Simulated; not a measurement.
Runs of the program on CuS. It takes space group P3m1 (No. 156, trigonal). The conventional cell has a = 3.623 Å, b = 3.623 Å, c = 5.320 Å, α = 90.00°, β = 90.00°, γ = 120.00°. Around Cu (site symmetry 3m) lie 3 S at 2.15 Å. Around S (site symmetry 3m) lie 3 Cu at 2.15 Å. Measurements of this composition are mostly on another form, of space group No. 194.

```csv
share of exact exchange,gap on the mesh (eV),pressure (GPa),largest force (eV/Å)
0.5,none,0.3,0.07
0.3,none,0.6,0.05
0.4,none,0.4,0.06
0.15,none,0.9,0.04
0.05,none,1.4,(b)
0.1,none,1.2,0.10
0.25,none,0.7,0.04
0.2,none,(c),(a)
```

Alike in all rows: task single point; level HSE(alpha, omega); potentials or basis all-electron PAW datasets made for the crystal; no spin polarisation; cell as given; k mesh 5 × 5 × 3; cutoff (eV) 340; smearing fermi-dirac 0.05 eV; the mesh is coarse, so values aren't converged.

**Question.** Fill in the values left out.

**Answer.** (a) 0.03; (b) 0.16; (c) 0.8.

Caveats: all runs use coarse meshes; the k mesh is thin for a metal, which can move the energy by tens of meV per atom; the run has no spin polarisation.

A gap of «none» marks a metal or a gap under the smearing width.

Cost: 8 timed runs behind this (HSE(alpha single point; inputs of 2 atoms) took 3.9 to 6.9 min of wall time each (median 5.7 min), on one thread of Arm Neoverse V2. Launch command: `dft run input.yaml --threads 1 --pin off --max-ram 3072MiB --backend cpu --events-out ev --progress --plain --runs-dir out`. The hosts were shared, so the times are rough. The program was a development build.
